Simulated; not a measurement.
## ThSi$_{2}$Pt$_{2}$: settings compared

Launch command:

```bash
dft run input.yaml --threads 1 --pin off --max-ram 2560MiB --backend cpu --events-out ev --progress --plain --runs-dir out
```

input.yaml:

```yaml
crystal:
  lattice:
    - [0.0, 4.220752, 0.0]
    - [4.220752, 0.0, 0.0]
    - [2.110376, 2.110376, -4.852709]
  atoms:
    - { symbol: Si, position: [0.375, 0.375, 0.25] }
    - { symbol: Si, position: [0.625, 0.625, 0.75] }
    - { symbol: Pt, position: [0.75, 0.25, 0.5] }
    - { symbol: Pt, position: [0.25, 0.75, 0.5] }
    - { symbol: Th, position: [0.0, 0.0, 0.0] }
  symmetry: { tolerance: 0.0003 }
kpoints:
  mp_grid: { grid: [5, 5, 5], shift: [0, 0, 0] }
magnetization:
  spin_polarized: false
scf:
  occupations: { method: fermi_dirac }
hamiltonian:
  pseudopotentials: { kind: paw }
  xc: pbe
basis:
  ecutwfc: 420
output:
  forces: true
  stress: true
  eigenvalues: true
```

Origin of the cell: a database entry, scaled a little.

The smearing width isn't typed, so it takes its default of 0.1 eV.

Output of this run (shortened):

```
SCF iter   1: F=—  HF=-39556.257553 eV  Δρ=3.84e-3  dr2=1.47e-2
SCF iter   2: F=—  HF=-39556.257345 eV  Δρ=1.84e-3  dr2=1.53e-3
SCF iter   3: F=—  HF=-39556.257578 eV  Δρ=8.32e-4  dr2=4.66e-4
SCF iter   4: F=—  HF=-39556.257597 eV  Δρ=1.13e-4  dr2=1.49e-5
SCF iter   5: F=—  HF=-39556.257594 eV  Δρ=2.55e-5  dr2=3.23e-7
SCF iter   6: F=-39556.257594 eV  HF=-39556.257594 eV  Δρ=4.76e-6  dr2=2.49e-8
SCF 1 converged in 6 iterations: F = -39556.257594 eV  dr2 = 2.49e-8
SCF converged after 6 iterations
Free energy (F): -39556.257594 eV
Harris-Foulkes:  -39556.257594 eV  (|F-HF|=1.14e-8)
Internal energy: -39556.163896 eV  (E = F + TS)
E sigma→0 (E₀):  -39556.210745 eV
Entropy (-TS):   -0.093698 eV (-18.740 meV/atom)
Fermi energy:    17.912653 eV
--- Per-component energies (eV) ---
  E_band       = -366.086126
  E_kinetic    = 1596.973188
  E_local      = -5023.544514  (includes V_loc(G=0)·N_el)
  E_nonlocal   = 605.316975
  E_hartree    = 1986.086513
  E_xc         = -1030.779994
  E_vxc        = -887.460807  (∫ρ·V_xc dr)
  E_paw        = -31982.359564  (= ΣΔE_a)
  E_vpaw       = -629.550452  (= ΣTr[D̂ρ^β])
  E_aug_tail   = 0.000411  (compensation charges beyond the density's cutoff)
  E_ewald      = -5707.856910
  E_smearing   = -0.093698  (= −TS)
  Σ components = -39556.257594   (vs F -39556.257594, Δ=0.00e0)
--- Forces (eV/Å), atoms counted from 1 ---
  atom   1  Si     0.000000     0.000000     1.160650
  atom   2  Si     0.000000     0.000000    -1.160650
  atom   3  Pt     0.000000     0.000000     0.000000
  atom   4  Pt     0.000000     0.000000    -0.000000
  atom   5  Th     0.000000     0.000000     0.000000
  max |Σ_I F_I| component: 2.22e-16 eV/Å
--- Stress (GPa, compression-positive) ---
       10.971123       0.000000       0.000000
        0.000000      10.971123       0.000000
        0.000000       0.000000      10.631104
  P = ⅓ Tr σ = 10.8578 GPa (108.578 kbar)
```

The same input was run again with these changes:

1. `scf.mixing.preconditioner` default → local_kerker; `scf.occupations.method` fermi_dirac → cold; `scf.occupations.width` default → 0.001
2. `hamiltonian.xc` pbe → revpbe; `magnetization` { spin_polarized: false } → { spin_polarized: true } (starts: random); `basis.ecutwfc` 420 → "600 eV"; typed moments: Si1 -0.5, Si2 -4, Pt3 -4, Pt4 -2, Th5 2
3. `hamiltonian.pseudopotentials` { kind: paw } → { kind: paw, source: jth }; `scf.occupations.width` default → 0.2
4. `kpoints.mp_grid` misspelt as Mp_grid; `scf.max_iter` default → 60

```csv
run,end,SCF iterations,P (GPa),max force component (eV/Å),moment (μB),ΔE(σ→0) (meV/atom)
base,converged,6,10.86,1.161,–,0
1,converged,6,10.96,1.088,–,1.64
2,converged,11,12.79,1.222,0.00,–
3,input refused,0,–,–,–,–
4,input refused,0,–,–,–,–
```

Energies are compared only where functional, datasets, charge and starting cell are the same.

Caveats of the base run: no moments, though an odd count or open d shells may carry them; no spin-orbit coupling, though heavy elements are present; the k mesh is coarse if the cell is a metal.

Run 2: a starting moment was lost; forces of this functional can be a tenth off on datasets made under PBE; typed moments were cut to what the open shells hold.

The base run ran for 4.3 s of wall time on 1 CPU thread(s) of a shared host, from the program's own first density.
